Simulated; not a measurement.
## Property card for YP

Level of theory: DFT PBE, scalar-relativistic, plane waves, PAW.

Plane waves to 420 eV, a k mesh through Γ of 14×14×14 on the computed 2-atom cell and Gaussian smearing (0.10 eV); no spin polarisation.

The structure is relaxed at this level of theory with its symmetry kept. Whether it is the stable form of this composition wasn't checked.

```xyz
2
Lattice="0.0000 2.8351 2.8351 2.8351 0.0000 2.8351 2.8351 2.8351 0.0000" Properties=species:S:1:pos:R:3 pbc="T T T"
Y     2.8351    2.8351    2.8351
P     0.0000    0.0000    0.0000
```

```
Space group                                                       : Fm-3m (No. 225)
Volume per atom                                                   : 22.79 Å³
Formation energy from the elements' standard states (uncorrected) : -1.671 eV/atom
Kohn–Sham band gap                                                : none (metal)
Density of states at the Fermi level                              : 0.20 states/eV per cell (so small that it hangs on the mesh: a semimetal, or crossings between mesh points)
Löwdin character within 0.5 eV of the Fermi level                 : Y 4d 50 %, P 3p 47 %
Bulk modulus                                                      : 86 GPa
Its pressure derivative                                           : 3.9
Bader charges (e)                                                 : Y (1 in the cell) 1.76, P (1 in the cell) -1.76
```

Timing: 11 of the runs behind this (inputs of 2 to 4 atoms) took 3 to 18 s of wall time each (median 4.3 s), on one thread of Arm Neoverse V1 (where recorded). Of these: PBE single point (8 runs), 3 to 18 s each; PBE cell relaxation, 15 s. This isn't a like-for-like benchmark. Some hosts were shared with other jobs. The program was a development build.
